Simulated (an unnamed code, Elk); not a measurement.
## AgCl: computed DOS

```
Ag Cl
1.0
     1.87091   -5.55660    0.00000
     1.87091    5.55660    0.00000
     0.00000    0.00000    3.92404
Ag Cl
2 2
Direct
  0.39656 0.60344 0.75000
  0.60344 0.39656 0.25000
  0.86545 0.13455 0.25000
  0.13455 0.86545 0.75000
```

The cell is the one relaxed in the Materials Project (mp-570858), not relaxed further here; entries there can be hypothetical.

Method: DFT, PBE, all-electron APW+lo, Dirac cores, scalar-relativistic bands in Elk 11.2.3 with local patches.

Numerical set-up: a Γ-centred 8×8×7 k mesh, Fermi–Dirac smearing of 0.0272 eV, R·Kmax = 8 on the mean sphere radius, lmax = 10, no spin polarisation; local orbitals for empty d or f shells were added to the species files; the unnamed code's LAPW agrees with Elk's plain run of this crystal within 0.15 eV in the gap (where the two part, Elk's levels and gaps are left out).

Problem. Where is the centre of the filled Ag d states between -15 eV and the top of the filled states?

Solution. -2.48 eV from the valence-band top.

Problem. Tabulate the density of states.

Solution. States per eV and cell, averaged over 0.6 eV, from -5.7 to 5.7 eV, with energies (bin centres) from the valence-band top; empty bins are left out. The partial columns, the largest 3 alone, are parts inside the muffin-tin spheres by angular momentum, or the part between the spheres (interstitial), summed over atoms of an element.
```
E (eV)  total  Ag d  Cl p  interstitial
  -5.5   0.52  0.06  0.21          0.19
  -4.9   4.19  0.77  1.73          1.35
  -4.3   6.57  2.09  2.53          1.70
  -3.7   6.53  2.69  2.24          1.41
  -3.2   4.96  3.36  0.83          0.68
  -2.6  10.50  8.69  0.78          0.87
  -2.0  10.28  8.22  1.06          0.78
  -1.4   5.93  3.49  1.65          0.62
  -0.8   4.44  2.20  1.67          0.47
  -0.3   1.42  0.70  0.56          0.13
   0.3   0.01  0.01  0.01          0.00
   0.9   0.04  0.00  0.01          0.01
   1.5   0.15  0.01  0.03          0.05
   2.1   0.35  0.01  0.08          0.11
   2.6   0.93  0.05  0.21          0.30
   3.2   2.08  0.12  0.38          0.68
   3.8   1.03  0.04  0.13          0.36
   4.4   1.33  0.04  0.17          0.49
   4.9   1.00  0.03  0.14          0.39
   5.5   0.33  0.01  0.03          0.17
```

Wall time of the runs with 4 atoms in the input: unnamed code, 1.8 min on one thread (processor not recorded). Some hosts were shared with other jobs. The unnamed code was a development build.
